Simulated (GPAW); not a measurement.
The system is As.

```
CELL_PARAMETERS angstrom
1.88080 1.08588 3.51406
-1.88080 1.08588 3.51406
0.00000 -2.17176 3.51406
ATOMIC_POSITIONS crystal
As 0.22600 0.22600 0.22600
As 0.77400 0.77400 0.77400
```

```yaml
Program: GPAW 26.7.0
Task: relaxation of cell and atoms
Functional: AM05
Potentials_or_basis: PAW data sets generated in the run's folder for this functional
Cutoff: 600 eV
Basis: pw
k_mesh: 6 × 6 × 6
Occupations: fermi-dirac, width 0.05 eV
Spin: no spin polarisation
```

At the start: pressure 0.3 GPa; volume 21.53 Å³/atom.

Task: How do energy, volume and symmetry change on relaxing?

Result: Over 10 steps the energy falls by 5.3 meV/atom and the volume is 21.06 Å³/atom (-2.2 %); space group R-3m (No. 166, to 0.05 Å).

The path:
```csv
step,energy change (eV),largest force (eV/Å),pressure (GPa),volume (Å³)
1,0.0000,0.2675,0.33,43.06
2,-0.0020,0.1934,0.04,43.10
3,-0.0050,0.0001,-0.63,43.13
4,-0.0057,0.0330,-0.68,43.06
5,-0.0084,0.1109,-0.51,42.54
6,-0.0095,0.0978,-0.13,42.17
7,-0.0101,0.0481,0.17,42.01
8,-0.0103,0.0085,0.26,42.01
9,-0.0104,0.0100,0.23,42.05
10,-0.0106,0.0156,0.11,42.12
```

Final structure:
```
As
1.0
     1.88973    1.09104    3.40457
    -1.88973    1.09104    3.40457
     0.00000   -2.18207    3.40457
As
2
Direct
  0.22865 0.22865 0.22865
  0.77135 0.77135 0.77135
```

Caveat: the real-space grid changes only in steps as the cell moves.

Timing: the AM05 cell relaxation behind this (2 atoms in its input) took 2 min of wall time on one thread of Arm Neoverse V1. The host was shared with other jobs.
